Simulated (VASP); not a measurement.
The system is GaP.

```
CELL_PARAMETERS angstrom
3.84172 0.00000 0.00000
-1.92086 3.32703 0.00000
0.00000 0.00000 6.33293
ATOMIC_POSITIONS crystal
Ga 0.33333 0.66667 0.00005
Ga 0.66667 0.33333 0.50005
P 0.33333 0.66667 0.37395
P 0.66667 0.33333 0.87395
```

Measurements of this composition are mostly on another form, of space group No. 216.

Base run:

* Program: VASP 6.6.1
* Functional: PW91
* Potentials or basis: VASP PAW PBE potentials, release 64 (Ga_d, P)
* Cutoff: 520 eV
* k mesh: 8 × 8 × 4
* Occupations: fermi-dirac, width 0.05 eV
* Spin: no spin polarisation

Its results: band gap on the k mesh 1.36 eV, direct.

Q: The run is repeated on the same cell with these changes: functional from PW91 to RPBE; further incar settings from ALGO = Normal; EDIFF = 1e-07; NBANDS = 26 to ALGO = Normal; EDIFF = 1e-06. What comes out?

A: Band gap on the k mesh 1.46 eV, direct.

Timing: of two timed runs behind this (inputs of 4 atoms), the shorter needed 1.8 min of wall time and the longer 2.3 min, on one MPI rank of Intel Xeon Platinum 8559C (Emerald Rapids). The hosts were shared, so the times are rough.
